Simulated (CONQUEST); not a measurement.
# AgO (F-43m) in CONQUEST: relaxation of cell and atoms with PBE+D2

Aim: the relaxation of cell and atoms of AgO with PBE+D2.

Everything below comes from runs of CONQUEST 1.3. Logs are shortened: lines on timing, memory, paths and dates and some standing lists are left out, and cuts for length are marked.

## Step 1: The undisturbed crystal

Symmetry: F-43m, No. 216, cubic system. The conventional cell has a = 4.816 Å, b = 4.816 Å, c = 4.816 Å, α = 90.00°, β = 90.00°, γ = 90.00°. Ag (site symmetry -43m) is surrounded by 4 O at 2.09 Å. Around O (site symmetry -43m) lie 4 Ag at 2.09 Å.

## Step 2: Relaxation of cell and atoms, PBE+D2, target pressure 1 GPa, at which the enthalpy is minimised (atoms moved at random, drawn with an rms of 0.02 Å)

Input file Conquest_input:

```
IO.Title AgO
IO.Coordinates coords.dat
IO.FractionalAtomicCoords T
IO.Iprint 2
IO.Iprint_init 1
General.NumberOfSpecies 2
General.PseudopotentialType hamann
General.DFT_D2 T
AtomMove.TypeOfRun cg
Grid.GridCutoff 100
DM.SolutionMethod diagon
Diag.MPMesh T
Diag.GammaCentred T
Diag.MPMeshX 5
Diag.MPMeshY 5
Diag.MPMeshZ 3
Diag.kT 0.00367493
minE.SCTolerance 1e-7
SC.MaxIters 100
IO.AtomChargeOutput T
AtomMove.NumSteps 25
AtomMove.WriteExtXYZ T
AtomMove.OutputFreq 1
AtomMove.WriteXSF F
IO.Iprint_SC 1
IO.Iprint_DM 1
AtomMove.MaxForceTol 1e-3
AtomMove.OptCell T
AtomMove.OptCellMethod 3
AtomMove.StressTolerance 0.2
AtomMove.CGLineMin safe
AtomMove.TargetPressure 1
%block ChemicalSpeciesLabel
1 107.870 Ag
2 16.000 O
%endblock
```

Input file coords.dat:

```
    6.4353229652     0.0000000000     0.0000000000
    0.0000000000     6.4353229652     0.0000000000
    0.0000000000     0.0000000000     9.1009210162
4
  0.4949975000   0.5044405000   0.4997725000 1 T T T
  0.9949975000   0.0044405000   0.9997725000 1 T T T
  0.4976200000   0.9987860000   0.7487520000 2 T T T
  0.9976200000   0.4987860000   0.2487520000 2 T T T
```

Potentials or basis: PseudoDojo NC PBE, DZ, grid cutoff 100 Ha.

Run with:

```console
OMP_NUM_THREADS=1 Conquest
```

What it wrote:

```text
Simulation cell dimensions:     6.4353 a0 x     6.4353 a0 x     9.1009 a0

      Atomic coordinates (a0)
         Atom         X         Y         Z  Species
            1    3.1855    3.2462    4.5484        1
            2    6.4031    0.0286    9.0989        1
            3    3.2023    6.4275    6.8143        2
            4    6.4200    3.2098    2.2639        2

         Monkhorst-Pack mesh:   5 x   5 x   3 gamma-centred
        This calculation includes non-local pseudopotentials,
         with a maximum core radius of      7.33347369

    Job title: AgO
    Job to be run: Combined CG atomic and cell relaxation

    Ground state search:
      Support functions represented with PAO basis
      1:1 PAO to SF mapping
      Non-spin-polarised electrons
      Solving for the K matrix using diagonalisation
      Using Fermi-Dirac smearing

    Integration grid size:     32 x   32 x   48

    Integration grid spacing:  0.201 a0 x 0.201 a0 x 0.190 a0

    Number of species:  2
    --------------------------------------------------------
    |   #  mass (au)  Charge (e)  SF Rad (a0)  NSF  Label  |
    --------------------------------------------------------
    |   1    107.870      19.000        7.642   16  Ag     |
    |   2     16.000       6.000        5.229    8  O      |
    --------------------------------------------------------
          SCF tolerance:                 0.00000010
          SCF iterations:               100

    The functional used will be GGA PBE96

    Minimum blocs/proc is      768. Maximum blocs/proc is      768
    set_atom_dens: In set_atomic_density, electrons :      50.000000000000

    Screened ion int: energy:    -283.699645915552 Ha

    full_cg_run: starting relaxation with safemin line minimisation
    full_cg_run: tolerance:   0.0010Ha/a0 maximum steps:   25
          Harris-Foulkes Energy            :      -343.026915915181860 Ha
          Free Energy (E-TS)               :      -343.033736206601702 Ha
          Harris-Foulkes Energy            :      -343.004152872872169 Ha
          Free Energy (E-TS)               :      -343.007505985338810 Ha
          Harris-Foulkes Energy            :      -342.895415081704130 Ha
          Free Energy (E-TS)               :      -342.899762665607625 Ha
          Harris-Foulkes Energy            :      -342.894258416392688 Ha
          Free Energy (E-TS)               :      -342.898720844667139 Ha
          Harris-Foulkes Energy            :      -342.894203059900292 Ha
          Free Energy (E-TS)               :      -342.898683273476820 Ha
          Harris-Foulkes Energy            :      -342.894201253326401 Ha
          Free Energy (E-TS)               :      -342.898679817138486 Ha
          Harris-Foulkes Energy            :      -342.894202432769589 Ha
          Free Energy (E-TS)               :      -342.898679896282488 Ha
          Harris-Foulkes Energy            :      -342.894202123825210 Ha
          Free Energy (E-TS)               :      -342.898679847298524 Ha
          Harris-Foulkes Energy            :      -342.894202209775358 Ha
          Free Energy (E-TS)               :      -342.898679920744883 Ha
      PulayMixSC: Reached SCF tolerance of  0.42956E-07 after      9 iterations
      | Number of electrons      =        50.000016
      | GS Energy as E-(1/2)TS   =      -342.896441065260092 Ha
      | Free Energy as E-TS      =      -342.898679920744883 Ha
      |* Harris-Foulkes energy   =      -342.894202209775358 Ha
      |* DFT total energy        =      -342.894202209775813 Ha

      force: Forces on atoms (Ha/a0)
      force:  Atom   X              Y              Z
      force:     1   0.0019329764  -0.0034338191  -0.0008284224
      force:     2   0.0019329764  -0.0034338191  -0.0008284232
      force:     3  -0.0010435213   0.0029146059   0.0002959442
      force:     4  -0.0010435213   0.0029146059   0.0002959442

      force: Maximum force :        0.00343382(Ha/a0) on atom         2 in y direction
      force: Force Residual:        0.00359759 Ha/a0
      force: Total stress:        -14.57884939   -15.43092781   -14.89013564 GPa
      force: Average pressure:     14.96663761 GPa

      get_E_and_F: Change in energy during last step of electronic optimisation: -0.85950E-07

    GeomOpt - Iter:    0 MaxF:   0.00343382 Ha/a0 H:    -342.88139164 Ha MaxS:  14.43092781 GPa

      safemin_full: seeking bracketing triplet of points

          Harris-Foulkes Energy            :      -342.905621723547654 Ha
          Free Energy (E-TS)               :      -342.910308115375756 Ha
          Harris-Foulkes Energy            :      -342.905379083075218 Ha
          Free Energy (E-TS)               :      -342.910769658552738 Ha
          Harris-Foulkes Energy            :      -342.901834050773459 Ha
          Free Energy (E-TS)               :      -342.906842527127310 Ha
          Harris-Foulkes Energy            :      -342.901819377731101 Ha
          Free Energy (E-TS)               :      -342.906835860025694 Ha
          Harris-Foulkes Energy            :      -342.901824618300452 Ha
          Free Energy (E-TS)               :      -342.906835172898866 Ha
          Harris-Foulkes Energy            :      -342.901824081730808 Ha
          Free Energy (E-TS)               :      -342.906834728726039 Ha
          Harris-Foulkes Energy            :      -342.901823885299905 Ha
          Free Energy (E-TS)               :      -342.906834589842560 Ha
          Harris-Foulkes Energy            :      -342.901823790834612 Ha
          Free Energy (E-TS)               :      -342.906834476175050 Ha
          Harris-Foulkes Energy            :      -342.901824296771849 Ha
          Free Energy (E-TS)               :      -342.906834980635949 Ha
      PulayMixSC: Reached SCF tolerance of  0.23868E-07 after      9 iterations
      | Number of electrons      =        50.000017
      | GS Energy as E-(1/2)TS   =      -342.904329638703871 Ha
      | Free Energy as E-TS      =      -342.906834980635949 Ha
      |* Harris-Foulkes energy   =      -342.901824296771849 Ha
      |* DFT total energy        =      -342.901824296777420 Ha
      get_E_and_F: Change in energy during last step of electronic optimisation: -0.50594E-06
          Harris-Foulkes Energy            :      -342.893626483178025 Ha
          Free Energy (E-TS)               :      -342.899115546741086 Ha
          Harris-Foulkes Energy            :      -342.894066385001395 Ha
          Free Energy (E-TS)               :      -342.900210221463510 Ha
          Harris-Foulkes Energy            :      -342.890633265495865 Ha
          Free Energy (E-TS)               :      -342.896388793272308 Ha
          Harris-Foulkes Energy            :      -342.890623503404868 Ha
          Free Energy (E-TS)               :      -342.896384886036628 Ha
          Harris-Foulkes Energy            :      -342.890628644341632 Ha
          Free Energy (E-TS)               :      -342.896383740046645 Ha
          Harris-Foulkes Energy            :      -342.890628419954112 Ha
          Free Energy (E-TS)               :      -342.896383478496944 Ha
          Harris-Foulkes Energy            :      -342.890627758951211 Ha
          Free Energy (E-TS)               :      -342.896383098103399 Ha
          Harris-Foulkes Energy            :      -342.890627402990219 Ha
          Free Energy (E-TS)               :      -342.896382694362160 Ha
          Harris-Foulkes Energy            :      -342.890627943891616 Ha
          Free Energy (E-TS)               :      -342.896383232089306 Ha
          Harris-Foulkes Energy            :      -342.890627789357495 Ha
          Free Energy (E-TS)               :      -342.896383117263497 Ha
      PulayMixSC: Reached SCF tolerance of  0.87272E-07 after     10 iterations
      | Number of electrons      =        50.000021
      | GS Energy as E-(1/2)TS   =      -342.893505453310468 Ha
      | Free Energy as E-TS      =      -342.896383117263497 Ha
      |* Harris-Foulkes energy   =      -342.890627789357495 Ha
      |* DFT total energy        =      -342.890627789236703 Ha
      get_E_and_F: Change in energy during last step of electronic optimisation:  0.15453E-06

      safemin_full: Interpolating minimum

          Harris-Foulkes Energy            :      -342.904604951890747 Ha
          Free Energy (E-TS)               :      -342.909820054790032 Ha
          Harris-Foulkes Energy            :      -342.905510349934673 Ha
          Free Energy (E-TS)               :      -342.910112826993441 Ha
          Harris-Foulkes Energy            :      -342.902143352736175 Ha
          Free Energy (E-TS)               :      -342.907047866391167 Ha
          Harris-Foulkes Energy            :      -342.902140854071206 Ha
          Free Energy (E-TS)               :      -342.907041112957131 Ha
          Harris-Foulkes Energy            :      -342.902138093814472 Ha
          Free Energy (E-TS)               :      -342.907042037483450 Ha
          Harris-Foulkes Energy            :      -342.902135690751663 Ha
          Free Energy (E-TS)               :      -342.907040024315734 Ha
          Harris-Foulkes Energy            :      -342.902135669035999 Ha
          Free Energy (E-TS)               :      -342.907039959242582 Ha
          Harris-Foulkes Energy            :      -342.902136022809657 Ha
          Free Energy (E-TS)               :      -342.907040035500074 Ha
          Harris-Foulkes Energy            :      -342.902135899898269 Ha
          Free Energy (E-TS)               :      -342.907040149190209 Ha
          Harris-Foulkes Energy            :      -342.902135795834056 Ha
          Free Energy (E-TS)               :      -342.907039989268014 Ha
      PulayMixSC: Reached SCF tolerance of  0.71189E-07 after     10 iterations
      | Number of electrons      =        50.000017
      | GS Energy as E-(1/2)TS   =      -342.904587892551035 Ha
      | Free Energy as E-TS      =      -342.907039989268014 Ha
[... 536 lines left out ...]
          Harris-Foulkes Energy            :      -342.902182598862055 Ha
          Free Energy (E-TS)               :      -342.907068169851016 Ha
          Harris-Foulkes Energy            :      -342.902184205541516 Ha
          Free Energy (E-TS)               :      -342.907066288365343 Ha
          Harris-Foulkes Energy            :      -342.902179995138908 Ha
          Free Energy (E-TS)               :      -342.907066217673560 Ha
          Harris-Foulkes Energy            :      -342.902182561808445 Ha
          Free Energy (E-TS)               :      -342.907066374822307 Ha
          Harris-Foulkes Energy            :      -342.902182485030380 Ha
          Free Energy (E-TS)               :      -342.907066292159527 Ha
          Harris-Foulkes Energy            :      -342.902182183497985 Ha
          Free Energy (E-TS)               :      -342.907066088969884 Ha
      PulayMixSC: Reached SCF tolerance of  0.52186E-07 after      6 iterations
      | Number of electrons      =        50.000016
      | GS Energy as E-(1/2)TS   =      -342.904624136233963 Ha
      | Free Energy as E-TS      =      -342.907066088969884 Ha
      |* Harris-Foulkes energy   =      -342.902182183497985 Ha
      |* DFT total energy        =      -342.902182183471268 Ha

      force: Forces on atoms (Ha/a0)
      force:  Atom   X              Y              Z
      force:     1  -0.0001075747   0.0000320858  -0.0000004608
      force:     2  -0.0001075651   0.0000321295  -0.0000011120
      force:     3   0.0001134940  -0.0001020844  -0.0001278106
      force:     4   0.0001134596  -0.0001021040  -0.0001281036

      force: Maximum force :        0.00012810(Ha/a0) on atom         4 in z direction
      force: Force Residual:        0.00016167 Ha/a0
      force: Total stress:         -0.90963900    -1.18840192    -1.00305146 GPa
      force: Average pressure:      1.03369746 GPa

      get_E_and_F: Change in energy during last step of electronic optimisation:  0.30153E-06

      safemin_full: exit after    3 iterations with enthalpy     -342.8882459073 Ha

      Simulation cell dimensions:     6.6080 a0 x     6.6309 a0 x     9.3575 a0

      Atomic coordinates (a0)
         Atom         X         Y         Z  Species
            1    3.3045    3.3157    4.6740        1
            2    0.0005    0.0002    9.3528        1
            3    3.3028    0.0011    6.9959        2
            4    6.6068    3.3166    2.3171        2

    GeomOpt - Iter:    5 MaxF:   0.00012810 Ha/a0 H:    -342.88824591 Ha MaxS:   0.18840192 GPa/
    Force Residual:              0.00016167 Ha/a0
    Maximum force:               0.00012810 Ha/a0
    Force tolerance:             0.00100000 Ha/a0
    Maximum stress:              0.18840192 GPa
    Stress tolerance:            0.20000000 GPa
    Change in stress:            0.02592095 GPa
    Enthalpy change:            -0.00000251 Ha
    Enthalpy tolerance:          0.00001000 Ha

    GeomOpt converged in    5 iterations
    full_cg_run: Maximum stress below threshold:            0.18840192 GPa
    full_cg_run: Maximum force below threshold:             0.00012810 Ha/a0

    BIBLIOGRAPHY: Please consider citing the following references in the conquest.bib file

    CONQUEST:         Bowler2002pt, Miyazaki2004, Nakata2020
    Basis:            Bowler2019
    DM:               Bowler:2006xr
    Pseudopotentials: Hamann2013, Bowler2019
    Cell optimisation:Pfrommer1997
    XC functional:    Perdew1996
```

Run time: 3.6 min. Hardware: 1 thread of Intel Xeon 6975P-C (Granite Rapids), shared host; peak memory 0.4 GiB.

Results:

| Item | Value |
| --- | --- |
| Free energy | -9330.9766 eV |
| Relaxed volume | 15.19 Å³/atom |
| Relaxed cell | a = 3.497 Å, b = 3.509 Å, c = 4.952 Å, α = 90.00°, β = 90.00°, γ = 90.00° |
| Space group after relaxing (to 0.05 Å) | F-43m (No. 216) |
| Energy change on relaxing (the enthalpy is what falls) | -54.3 meV/atom |
| Ionic steps | 6 |
| Pressure after relaxing | 1.0 GPa |
| Largest force after relaxing | 0.010 eV/Å |
| Band gap on the k mesh | none (metal or under the smearing width) |
| Mulliken charges | Ag +0.99; O -0.99 e |

Forces in eV/Å, atoms in the order of the input:
```
Ag  -0.006  0.002  0.000
Ag  -0.006  0.002  0.000
O    0.006 -0.005 -0.007
O    0.006 -0.005 -0.007
```

The path:
| step | energy change (eV) | largest force (eV/Å) | volume (Å³) |
| --- | --- | --- | --- |
| 1 | 0.0000 | 0.2071 | 55.85 |
| 2 | -0.2159 | 0.0917 | 60.96 |
| 3 | -0.2164 | 0.0369 | 60.81 |
| 4 | -0.2164 | 0.0348 | 60.70 |
| 5 | -0.2170 | 0.0259 | 60.74 |
| 6 | -0.2171 | 0.0102 | 60.76 |

Final structure:
```xyz
4
Lattice="3.4968 0.0000 0.0000 0.0000 3.5089 0.0000 0.0000 0.0000 4.9518" Properties=species:S:1:pos:R:3 pbc="T T T"
Ag    1.7487    1.7546    2.4734
Ag    0.0003    0.0001    4.9493
O     1.7478    0.0006    3.7021
O     3.4962    1.7550    1.2262
```

Caveat: the k mesh is coarse (spacing up to 0.43 Å⁻¹), so the values aren't converged; the atomic basis is small; Mulliken charges move with the basis; only the three edges of the box relax, its angles stay right; the energies along the path lack the entropy term of the smearing; the basis of atomic orbitals isn't converged, which shifts pressures, moduli and gaps; pairwise dispersion overbinds metals, which lowers pressure and volume. Zero-point motion and thermal expansion aren't in these numbers.

## Step 3: The reference run

An earlier run on the cell as given: functional PBE; potentials or basis PseudoDojo NC PBE, DZP, grid cutoff 150 Ha; k mesh 8 × 8 × 6; occupations fermi-dirac, width 0.05 eV; no spin polarisation.

* Pressure: 19.8 GPa
* Band gap on the k mesh: none (metal or under the smearing width)
* Mulliken charges: Ag +0.84; O -0.84 e
